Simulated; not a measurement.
**Bond compression in OsRu**

```
Ru Os
1.0
     2.72701    0.00000    0.00000
    -1.36351    2.36166    0.00000
     0.00000    0.00000    4.30032
Ru Os
1 1
Direct
  0.00000 0.00000 0.00000
  0.33333 0.66667 0.50000
```

The cell is Materials Project entry mp-1220023, used as a structure alone.

Its shortest bond, of 2.665 Å between atom 1 (Ru) and the nearest image of atom 2 (Os), is scaled by moving both atoms along it, with the cell held. The force apart is half the difference of the two atoms' forces along the bond; it holds the pull and push of their other neighbours too.

Computed with an electronic-structure code; functional PBE, scalar-relativistic. Settings: a Γ-centred 13×13×7 k mesh, Fermi–Dirac smearing of 0.05 eV, no spin polarisation. Methods: LAPW: all electrons, basis error target 1 meV/atom; PAW: frozen-core files, cutoff 420 eV.

Energies are extrapolated to zero smearing and count from the unscaled cell; pressure is positive in compression; gaps take the mesh and a band path. No temperature or zero-point motion is included.

Spin–orbit coupling is left out, which matters for the heavy atoms.

```
bond (Å)  force apart (eV/Å)  P LAPW (GPa)  ΔE LAPW (eV/atom)  P PAW − LAPW (GPa)  ΔE PAW − LAPW (meV/atom)  force PAW − LAPW (eV/Å)
   2.665                0.00          4.44              0.000                0.04                       0.0                    0.000
   2.505                2.06          8.51              0.082                0.04                      -0.1                   -0.001
   2.345                4.69             ?              0.347                0.03                      -0.4                   -0.004
```

Problem. Give the missing entry: row "2.345", column "P LAPW (GPa)".

Solution. 21.0.

Time and hardware: 6 timed runs behind this (inputs of 2 atoms) took 12 s to 9.8 min of wall time each (median 79 s), on one thread of Arm Neoverse N1. Launch command: `dft run input.yaml --threads 1 --pin off --max-ram 2048MiB --backend cpu --events-out ev --progress --plain --runs-dir out`. The hosts were shared, so the times are rough. The program was a development build.
